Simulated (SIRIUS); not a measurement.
# TaRu (Pm-3m) in SIRIUS: convergence with density tolerance

Aim: find how far density tolerance must go before the results for TaRu settle, at PBEsol. This setting moves, with any that are tied to it; all else stays.

Program: SIRIUS 7.12.0. These are calculated values, not measurements. Logs are shortened: lines on timing, memory, paths and dates and some standing lists are left out, and cuts for length are marked. The log counts tension as positive stress, the text compression.

## (1) Starting point

Symmetry: Pm-3m, No. 221, cubic system. Conventional cell: a = 3.187 Å, b = 3.187 Å, c = 3.187 Å, α = 90.00°, β = 90.00°, γ = 90.00°. Ta (site symmetry m-3m) is surrounded by 8 Ru at 2.76 Å. Around Ru (site symmetry m-3m) lie 8 Ta at 2.76 Å.

## (2) With density tolerance 0.01

sirius.json

```json
{
  "control": {
    "processing_unit": "cpu",
    "std_evp_solver_name": "lapack",
    "gen_evp_solver_name": "lapack",
    "verbosity": 2,
    "print_forces": true,
    "ortho_rf": true,
    "use_second_variation": true,
    "rmt_max": 3.0,
    "num_bands_to_print": 24,
    "save_wf": true
  },
  "parameters": {
    "electronic_structure_method": "full_potential_lapwlo",
    "xc_functionals": ["XC_GGA_X_PBE_SOL", "XC_GGA_C_PBE_SOL"],
    "core_relativity": "dirac",
    "valence_relativity": "iora",
    "num_fv_states": 33,
    "smearing": "fermi_dirac",
    "smearing_width": 0.0018374661,
    "pw_cutoff": 20,
    "gk_cutoff": 3.52,
    "lmax_apw": 11,
    "lmax_rho": 8,
    "lmax_pot": 8,
    "num_mag_dims": 0,
    "auto_rmt": 0,
    "ngridk": [8, 8, 8],
    "shiftk": [0, 0, 0],
    "num_dft_iter": 80,
    "energy_tol": 0.01,
    "density_tol": 0.01,
    "use_symmetry": true
  },
  "settings": {"tol_ne": 1e-10},
  "iterative_solver": {"type": "exact"},
  "mixer": {"type": "anderson", "beta": 0.5, "max_history": 8},
  "unit_cell": {
    "lattice_vectors": [[6.0225571592, 0.0, 0.0], [0.0, 6.0225571592, 0.0], [0.0, 0.0, 6.0225571592]],
    "atom_types": ["Ru", "Ta"],
    "atom_files": {"Ru": "Ru.json", "Ta": "Ta.json"},
    "atoms": {"Ru": [[0.0, 0.0, 0.0]], "Ta": [[0.5, 0.5, 0.5]]}
  }
}
```

Ru.json

```json
{
  "name": "ruthenium",
  "symbol": "Ru",
  "number": 44,
  "mass": 101.07,
  "rmin": 1e-06,
  "rmt": 2.51,
  "nrmt": 800,
  "rinf": 16.17,
  "core": "1s2s2p3s3p3d",
  "valence": [
    {"basis": [{"enu": 0.23, "dme": 0, "n": 0, "auto": 0}, {"enu": 0.23, "dme": 1, "n": 0, "auto": 0}]},
    {"l": 0, "n": 1, "basis": [{"enu": 0.33, "dme": 0, "n": 0, "auto": 0}]},
    {"l": 1, "n": 2, "basis": [{"enu": 0.33, "dme": 0, "n": 0, "auto": 0}]},
    {"l": 2, "n": 3, "basis": [{"enu": 0.33, "dme": 0, "n": 0, "auto": 0}]},
    {"l": 3, "n": 4, "basis": [{"enu": 0.33, "dme": 0, "n": 0, "auto": 0}]}
  ],
  "lo": [
    {"l": 0, "basis": [{"enu": 0.33, "dme": 0, "n": 0, "auto": 0}, {"enu": 0.33, "dme": 1, "n": 0, "auto": 0}]},
    {
      "l": 0,
      "basis": [{"enu": -2.3055, "dme": 0, "n": 4, "auto": 1}, {"enu": -2.3055, "dme": 1, "n": 4, "auto": 1}]
    },
    {
      "l": 0,
      "basis": [{"enu": -2.3055, "dme": 1, "n": 4, "auto": 1}, {"enu": 0.33, "dme": 0, "n": 0, "auto": 0}]
    },
    {"l": 0, "basis": [{"enu": 0.33, "dme": 0, "n": 0, "auto": 0}, {"enu": 2.8696, "dme": 0, "n": 0, "auto": 0}]},
    {"l": 1, "basis": [{"enu": 0.33, "dme": 0, "n": 0, "auto": 0}, {"enu": 0.33, "dme": 1, "n": 0, "auto": 0}]},
    {
      "l": 1,
      "basis": [{"enu": -1.2122, "dme": 0, "n": 4, "auto": 1}, {"enu": -1.2122, "dme": 1, "n": 4, "auto": 1}]
    },
    {
      "l": 1,
      "basis": [{"enu": -1.2122, "dme": 1, "n": 4, "auto": 1}, {"enu": 0.33, "dme": 0, "n": 0, "auto": 0}]
    },
    {"l": 1, "basis": [{"enu": 0.33, "dme": 0, "n": 0, "auto": 0}, {"enu": 3.2506, "dme": 0, "n": 0, "auto": 0}]},
    {"l": 2, "basis": [{"enu": 0.33, "dme": 0, "n": 0, "auto": 0}, {"enu": 0.33, "dme": 1, "n": 0, "auto": 0}]},
    {"l": 2, "basis": [{"enu": 0.33, "dme": 1, "n": 0, "auto": 0}, {"enu": 0.33, "dme": 2, "n": 0, "auto": 0}]},
    {"l": 2, "basis": [{"enu": 0.33, "dme": 0, "n": 0, "auto": 0}, {"enu": 2.8062, "dme": 0, "n": 0, "auto": 0}]},
    {"l": 3, "basis": [{"enu": 0.33, "dme": 0, "n": 0, "auto": 0}, {"enu": 0.33, "dme": 1, "n": 0, "auto": 0}]},
    {"l": 3, "basis": [{"enu": 0.33, "dme": 0, "n": 0, "auto": 0}, {"enu": 3.0919, "dme": 0, "n": 0, "auto": 0}]}
  ],
  "free_atom": [... radial grid and density of the free atom, the start of the SCF ...]
}
```

Ta.json

```json
{
  "name": "tantalum",
  "symbol": "Ta",
  "number": 73,
  "mass": 180.94788,
  "rmin": 1e-06,
  "rmt": 2.61,
  "nrmt": 800,
  "rinf": 15.8,
  "core": "1s2s2p3s3p3d4s4p4d",
  "valence": [
    {"basis": [{"enu": 0.23, "dme": 0, "n": 0, "auto": 0}, {"enu": 0.23, "dme": 1, "n": 0, "auto": 0}]},
    {"l": 0, "n": 1, "basis": [{"enu": 0.33, "dme": 0, "n": 0, "auto": 0}]},
    {"l": 1, "n": 2, "basis": [{"enu": 0.33, "dme": 0, "n": 0, "auto": 0}]},
    {"l": 2, "n": 3, "basis": [{"enu": 0.33, "dme": 0, "n": 0, "auto": 0}]},
    {"l": 3, "n": 4, "basis": [{"enu": 0.33, "dme": 0, "n": 0, "auto": 0}]},
    {"l": 4, "n": 5, "basis": [{"enu": 0.33, "dme": 0, "n": 0, "auto": 0}]}
  ],
  "lo": [
    {"l": 0, "basis": [{"enu": 0.33, "dme": 0, "n": 0, "auto": 0}, {"enu": 0.33, "dme": 1, "n": 0, "auto": 0}]},
    {
      "l": 0,
      "basis": [{"enu": -2.2072, "dme": 0, "n": 5, "auto": 1}, {"enu": -2.2072, "dme": 1, "n": 5, "auto": 1}]
    },
    {
      "l": 0,
      "basis": [{"enu": -2.2072, "dme": 1, "n": 5, "auto": 1}, {"enu": 0.33, "dme": 0, "n": 0, "auto": 0}]
    },
    {"l": 0, "basis": [{"enu": 0.33, "dme": 0, "n": 0, "auto": 0}, {"enu": 2.6788, "dme": 0, "n": 0, "auto": 0}]},
    {"l": 1, "basis": [{"enu": 0.33, "dme": 0, "n": 0, "auto": 0}, {"enu": 0.33, "dme": 1, "n": 0, "auto": 0}]},
    {
      "l": 1,
      "basis": [{"enu": -0.9803, "dme": 0, "n": 5, "auto": 1}, {"enu": -0.9803, "dme": 1, "n": 5, "auto": 1}]
    },
    {
      "l": 1,
      "basis": [{"enu": -0.9803, "dme": 1, "n": 5, "auto": 1}, {"enu": 0.33, "dme": 0, "n": 0, "auto": 0}]
    },
    {"l": 1, "basis": [{"enu": 0.33, "dme": 0, "n": 0, "auto": 0}, {"enu": 3.0311, "dme": 0, "n": 0, "auto": 0}]},
    {"l": 2, "basis": [{"enu": 0.33, "dme": 0, "n": 0, "auto": 0}, {"enu": 0.33, "dme": 1, "n": 0, "auto": 0}]},
    {"l": 2, "basis": [{"enu": 0.33, "dme": 1, "n": 0, "auto": 0}, {"enu": 0.33, "dme": 2, "n": 0, "auto": 0}]},
    {"l": 2, "basis": [{"enu": 0.33, "dme": 0, "n": 0, "auto": 0}, {"enu": 2.62, "dme": 0, "n": 0, "auto": 0}]},
    {"l": 3, "basis": [{"enu": 0.33, "dme": 0, "n": 0, "auto": 0}, {"enu": 0.33, "dme": 1, "n": 0, "auto": 0}]},
    {
      "l": 3,
      "basis": [{"enu": -0.4547, "dme": 0, "n": 4, "auto": 1}, {"enu": -0.4547, "dme": 1, "n": 4, "auto": 1}]
    },
    {
      "l": 3,
      "basis": [{"enu": -0.4547, "dme": 1, "n": 4, "auto": 1}, {"enu": 0.33, "dme": 0, "n": 0, "auto": 0}]
    },
    {"l": 3, "basis": [{"enu": 0.33, "dme": 0, "n": 0, "auto": 0}, {"enu": 3.7357, "dme": 0, "n": 0, "auto": 0}]},
    {"l": 4, "basis": [{"enu": 0.33, "dme": 0, "n": 0, "auto": 0}, {"enu": 0.33, "dme": 1, "n": 0, "auto": 0}]},
    {"l": 4, "basis": [{"enu": 0.33, "dme": 0, "n": 0, "auto": 0}, {"enu": 3.1485, "dme": 0, "n": 0, "auto": 0}]}
  ],
  "free_atom": [... radial grid and density of the free atom, the start of the SCF ...]
}
```

sirius_start.json

```json
{
  "control": {
    "processing_unit": "cpu",
    "std_evp_solver_name": "lapack",
    "gen_evp_solver_name": "lapack",
    "verbosity": 1,
    "print_forces": false,
    "ortho_rf": true,
    "use_second_variation": true,
    "rmt_max": 3.0,
    "num_bands_to_print": 24,
    "save_wf": false
  },
  "parameters": {
    "electronic_structure_method": "full_potential_lapwlo",
    "xc_functionals": ["XC_LDA_X", "XC_LDA_C_PW"],
    "core_relativity": "dirac",
    "valence_relativity": "iora",
    "num_fv_states": 33,
    "smearing": "fermi_dirac",
    "smearing_width": 0.0055123983,
    "pw_cutoff": 20,
    "gk_cutoff": 2.82,
    "lmax_apw": 11,
    "lmax_rho": 8,
    "lmax_pot": 8,
    "num_mag_dims": 0,
    "auto_rmt": 0,
    "ngridk": [3, 3, 3],
    "shiftk": [0, 0, 0],
    "num_dft_iter": 30,
    "energy_tol": 0.01,
    "density_tol": 0.05,
    "use_symmetry": true
  },
  "settings": {"tol_ne": 1e-10},
  "iterative_solver": {"type": "exact"},
  "mixer": {"type": "anderson", "beta": 0.5, "max_history": 8},
  "unit_cell": {
    "lattice_vectors": [[6.0225571592, 0.0, 0.0], [0.0, 6.0225571592, 0.0], [0.0, 0.0, 6.0225571592]],
    "atom_types": ["Ru", "Ta"],
    "atom_files": {"Ru": "Ru.json", "Ta": "Ta.json"},
    "atoms": {"Ru": [[0.0, 0.0, 0.0]], "Ta": [[0.5, 0.5, 0.5]]}
  }
}
```

Potentials or basis: all-electron FP-LAPW, apw+lo standard.

Started as:

```
OMP_NUM_THREADS=1 sirius.scf --input=sirius_start.json --output=start.json
OMP_NUM_THREADS=1 sirius.scf --input=sirius.json --output=output.json --task=1
```

Wall time 67 s (1 thread of Arm Neoverse V1, shared host); peak memory 0.45 GiB.

Results:

```
Free energy                                       : -548338.5564 eV
Band gap on the k mesh                            : none (metal or under the smearing width)
All electrons inside the program's atomic spheres : Ta 71.14; Ru 42.83 (radii Ru 2.51, Ta 2.61 bohr)
```

## (3) With density tolerance 0.001

sirius.json, as its differences from that of step 2:

```diff
@@ -32,3 +32,3 @@
     "energy_tol": 0.01,
-    "density_tol": 0.01,
+    "density_tol": 0.001,
     "use_symmetry": true
```

Ru.json is that of step 2.

Ta.json is that of step 2.

sirius_start.json is that of step 2.

Potentials or basis: all-electron FP-LAPW, apw+lo standard.

Started as:

```
OMP_NUM_THREADS=1 sirius.scf --input=sirius_start.json --output=start.json
OMP_NUM_THREADS=1 sirius.scf --input=sirius.json --output=output.json --task=1
```

It took 78 s on 1 thread of Arm Neoverse V1, shared host; peak memory 0.45 GiB.

Results:

| Property | Result |
| --- | --- |
| Free energy | -548338.5565 eV |
| Band gap on the k mesh | none (metal or under the smearing width) |
| All electrons inside the program's atomic spheres | Ta 71.14; Ru 42.83 (radii Ru 2.51, Ta 2.61 bohr) |

## (4) With density tolerance 0.0001

sirius.json, as its differences from that of step 3:

```diff
@@ -32,3 +32,3 @@
     "energy_tol": 0.01,
-    "density_tol": 0.001,
+    "density_tol": 0.0001,
     "use_symmetry": true
```

Ru.json is that of step 3.

Ta.json is that of step 3.

sirius_start.json is that of step 3.

Started as:

```
OMP_NUM_THREADS=1 sirius.scf --input=sirius_start.json --output=start.json
OMP_NUM_THREADS=1 sirius.scf --input=sirius.json --output=output.json --task=1
```

It took 85 s on 1 thread of Arm Neoverse V1, shared host; peak memory 0.46 GiB.

Results:

```yaml
Free_energy: -548338.5565 eV
Band_gap_on_the_k_mesh: none (metal or under the smearing width)
All_electrons_inside_the_program's_atomic_spheres: Ta 71.14; Ru 42.83 (radii Ru 2.51, Ta 2.61 bohr)
```

## (5) With density tolerance 1e-05

sirius.json, as its differences from that of step 4:

```diff
@@ -32,3 +32,3 @@
     "energy_tol": 0.01,
-    "density_tol": 0.0001,
+    "density_tol": 1e-05,
     "use_symmetry": true
```

Ru.json is that of step 4.

Ta.json is that of step 4.

sirius_start.json is that of step 4.

Started as:

```
OMP_NUM_THREADS=1 sirius.scf --input=sirius_start.json --output=start.json
OMP_NUM_THREADS=1 sirius.scf --input=sirius.json --output=output.json --task=1
```

Wall time 97 s (1 thread of Arm Neoverse V1, shared host); peak memory 0.46 GiB.

Results:

```yaml
Free_energy: -548338.5565 eV
Band_gap_on_the_k_mesh: none (metal or under the smearing width)
All_electrons_inside_the_program's_atomic_spheres: Ta 71.14; Ru 42.83 (radii Ru 2.51, Ta 2.61 bohr)
```

## (6) With density tolerance 1e-06

sirius.json, as its differences from that of step 5:

```diff
@@ -32,3 +32,3 @@
     "energy_tol": 0.01,
-    "density_tol": 1e-05,
+    "density_tol": 1e-06,
     "use_symmetry": true
```

Ru.json is that of step 5.

Ta.json is that of step 5.

sirius_start.json is that of step 5.

Potentials or basis: all-electron FP-LAPW, apw+lo standard.

Started as:

```
OMP_NUM_THREADS=1 sirius.scf --input=sirius_start.json --output=start.json
OMP_NUM_THREADS=1 sirius.scf --input=sirius.json --output=output.json --task=1
```

Wall time 1.7 min (1 thread of Arm Neoverse V1, shared host); peak memory 0.46 GiB.

Results (log left out):

```yaml
Free_energy: -548338.5565 eV
Band_gap_on_the_k_mesh: none (metal or under the smearing width)
All_electrons_inside_the_program's_atomic_spheres: Ta 71.14; Ru 42.83 (radii Ru 2.51, Ta 2.61 bohr)
```

## (7) With density tolerance 1e-07

sirius.json, as its differences from that of step 6:

```diff
@@ -32,3 +32,3 @@
     "energy_tol": 0.01,
-    "density_tol": 1e-06,
+    "density_tol": 1e-07,
     "use_symmetry": true
```

Ru.json is that of step 6.

Ta.json is that of step 6.

sirius_start.json is that of step 6.

Potentials or basis: all-electron FP-LAPW, apw+lo standard.

Started as:

```
OMP_NUM_THREADS=1 sirius.scf --input=sirius_start.json --output=start.json
OMP_NUM_THREADS=1 sirius.scf --input=sirius.json --output=output.json --task=1
```

What it wrote:

```text
[info] SIRIUS version : 7.12.0
[info] number of MPI ranks           : 1
[info] MPI grid                      : 1 1
[info] maximum number of OMP threads : 1
[fft] FFT context for density and potential
[fft] =====================================
[fft]   plane wave cutoff                     : 20
[fft]   grid size                             : 45 45 45   total : 91125
[fft]   grid limits                           : -22 22   -22 22   -22 22
[fft]   number of G-vectors within the cutoff : 29423
[fft]   number of G-shells                    : 802
[fft] FFT context for coarse grid
[fft] =====================================
[fft]   plane wave cutoff                     : 7.04
[fft]   grid size                             : 16 16 16   total : 4096
[fft]   grid limits                           : -7 8   -7 8   -7 8
[fft]   number of G-vectors within the cutoff : 1309
[fft]   number of G-shells                    : 54
[unit cell] lattice vectors
[unit cell]   a1 :       6.0225571592      0.0000000000      0.0000000000
[unit cell]   a2 :       0.0000000000      6.0225571592      0.0000000000
[unit cell]   a3 :       0.0000000000      0.0000000000      6.0225571592
[unit cell] reciprocal lattice vectors
[unit cell]   b1 :       1.0432753299      0.0000000000      0.0000000000
[unit cell]   b2 :       0.0000000000      1.0432753299      0.0000000000
[unit cell]   b3 :       0.0000000000      0.0000000000      1.0432753299
[unit cell] unit cell volume :       218.44534353 [a.u.^3]
[unit cell] 1/sqrt(omega)    :         0.06765947
[unit cell] MT volume        :       140.71332563 (64.42%)
[unit cell] IT volume        :        77.73201790 (35.58%)
[unit cell] number of atom types : 2
[unit cell] type id : 0 symbol : Ru mt_radius :   2.510000 num_atoms : 1
[unit cell] type id : 1 symbol : Ta mt_radius :   2.610000 num_atoms : 1
[unit cell] total number of atoms : 2
[unit cell] number of symmetry classes : 2
[unit cell] atom id  type id  class id             position                      vector_field
[unit cell] ------------------------------------------------------------------------------------------
[... 411 lines left out ...]
[generate_core_charge_density] atom class : 0
[generate_core_charge_density]   n,l,k : 1 0 1  energy :        -804.75935222
[generate_core_charge_density]   n,l,k : 2 0 1  energy :        -115.22501804
[generate_core_charge_density]   n,l,k : 2 1 1  energy :        -106.44639440
[generate_core_charge_density]   n,l,k : 2 1 2  energy :        -101.63922517
[generate_core_charge_density]   n,l,k : 3 0 1  energy :         -19.82885855
[generate_core_charge_density]   n,l,k : 3 1 1  energy :         -16.42380667
[generate_core_charge_density]   n,l,k : 3 1 2  energy :         -15.60781082
[generate_core_charge_density]   n,l,k : 3 2 2  energy :          -9.57607800
[generate_core_charge_density]   n,l,k : 3 2 3  energy :          -9.41700330
[generate_core_charge_density] atom class : 1
[generate_core_charge_density]   n,l,k : 1 0 1  energy :       -2471.02840273
[... 52 lines left out ...]
[find] valence_eval_sum               :     -20.60725179
[find] core_eval_sum                  :  -12231.55679677
[find] kinetic energy                 :   22247.16436040
[find] enuc                           :  -24996.59541735
[find] <rho|V^{XC}>                   :    -584.92931145
[find] <rho|E^{XC}>                   :    -444.43867141
[find] <mag|B^{XC}>                   :       0.00000000
[find] <rho|V^{H}>                    :  -33914.39909751
[find] smearing (-TS)                 :      -0.00099814
[find] SCF correction                 :       0.00000044
[find] Total energy                   :  -20151.06927667 (Ha),  -40302.13855334 (Ry)
[find] Free energy (E-TS)             :  -20151.07027482 (Ha),  -40302.14054963 (Ry)
[find] band gap (eV)                  :       0.00000000
[find] Efermi                         :       0.44797508
[find] iteration : 15, RMS (target) : 7.9919e-08 (1.0000e-07) , energy difference (target) : 5.1656e-08 (1.0000e-02)
[find] converged after 16 SCF iterations!
[find] Charges and magnetic moments
[find] --------------------------------------------------------------------------------
[find] atom      charge    core leakage
[find] --------------------------------------------------------------------------------
[find]    0   42.828017    7.553717e-08
[find]    1   71.138360    7.626029e-07
[find] total core leakage    : 8.38140029e-07
[find] interstitial charge   : 3.033618
[find] total charge          : 116.999994
[find] Energy
[find] --------------------------------------------------------------------------------
[find] valence_eval_sum               :     -20.60725179
[find] core_eval_sum                  :  -12231.55679677
[find] kinetic energy                 :   22247.16436040
[find] enuc                           :  -24996.59541735
[find] <rho|V^{XC}>                   :    -584.92931145
[find] <rho|E^{XC}>                   :    -444.43867141
[find] <mag|B^{XC}>                   :       0.00000000
[find] <rho|V^{H}>                    :  -33914.39909751
[find] smearing (-TS)                 :      -0.00099814
[find] SCF correction                 :       0.00000044
[find] Total energy                   :  -20151.06927667 (Ha),  -40302.13855334 (Ry)
[find] Free energy (E-TS)             :  -20151.07027482 (Ha),  -40302.14054963 (Ry)
[find] band gap (eV)                  :       0.00000000
[find] Efermi                         :       0.44797508
[ground_state]
[ground_state] ==== total Forces in Ha/bohr =====
[ground_state] atom:    0, force:       0.0000000      0.0000000      0.0000000
[ground_state] atom:    1, force:       0.0000000      0.0000000      0.0000000
[ground_state] ==== contribution from density =====
[ground_state] atom:    0, force:       0.0000000      0.0000000      0.0000000
[ground_state] atom:    1, force:       0.0000000      0.0000000      0.0000000
[ground_state] ==== contribution from Hartree potential =====
[ground_state] atom:    0, force:       0.0000000      0.0000000      0.0000000
[ground_state] atom:    1, force:       0.0000000      0.0000000      0.0000000
[ground_state] ==== contribution from IBS =====
[ground_state] atom:    0, force:       0.0000000      0.0000000      0.0000000
[ground_state] atom:    1, force:       0.0000000      0.0000000      0.0000000
```

Wall time 2.2 min (1 thread of Arm Neoverse V1, shared host); peak memory 0.46 GiB.

What came out:

```
Free energy                                       : -548338.5565 eV
Band gap on the k mesh                            : none (metal or under the smearing width)
All electrons inside the program's atomic spheres : Ta 71.14; Ru 42.83 (radii Ru 2.51, Ta 2.61 bohr)
```

## (8) The series at a glance

| density tolerance | energy less the tightest run, at zero smearing (meV/atom) | SCF cycles | CPU time (s) | peak memory (GiB) |
| --- | --- | --- | --- | --- |
| 0.01 | 0.03 | 5 | 67 | 0.45 |
| 0.001 | 0.00 | 7 | 78 | 0.45 |
| 0.0001 | 0.00 | 8 | 85 | 0.46 |
| 1e-05 | 0.00 | 10 | 97 | 0.46 |
| 1e-06 | 0.00 | 11 | 100 | 0.46 |
| 1e-07 | 0.00 | 16 | 130 | 0.46 |

Against the tightest run, the energy stays within 1 meV/atom from 0.01 on. The tightest run that finished is the yardstick and may itself not be fully converged.
